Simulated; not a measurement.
TiRh: the effect of functional

The system is TiRh.

```
Rh Ti
1.0
     3.07310    0.00000    0.00000
     0.00000    3.07310    0.00000
     0.00000    0.00000    3.07310
Rh Ti
1 1
Cartesian
  0.0000 0.0000 0.0000
  1.5365 1.5365 1.5365
```

The cell comes from a database or a generator and needn't be the stable form of this composition.

The cell isn't the ideal one: volume scaled by 0.96.

Alike in all runs:

- Program: an electronic-structure code
- Task: single point
- Potentials or basis: built-in PAW
- k mesh: 9 × 9 × 9
- Occupations: fermi-dirac, width 0.05 eV
- Spin: no spin polarisation

Q: One run gave: pressure -5.8 GPa. Which functional did it use?
A. LDA
B. r2SCAN
C. PBEsol

A: A.

| functional | cutoff | pressure (GPa) |
| --- | --- | --- |
| LDA | 420 eV (not typed: the program's choice for these potentials) | -5.8 |
| PBEsol | 420 eV (not typed: the program's choice for these potentials) | -0.3 |
| r2SCAN | 500 eV (not typed: the program's choice for these potentials) | 3.7 |

Caveats: the PAW data sets come from PBE, with cores solved anew for the run's functional, which leaves a small shift of forces and pressure.

Runs at the PBE level aren't shown here.

Wall-clock times with 2 atoms in the input: PBEsol single point, 1.9 s; LDA single point, 2.7 s; r2SCAN single point, 4.6 s. They ran on 2 threads of Intel Xeon at 2.5 GHz (Skylake/Cascade Lake). Each time covers all that its run computed. The hosts were shared, and the program was a development build.
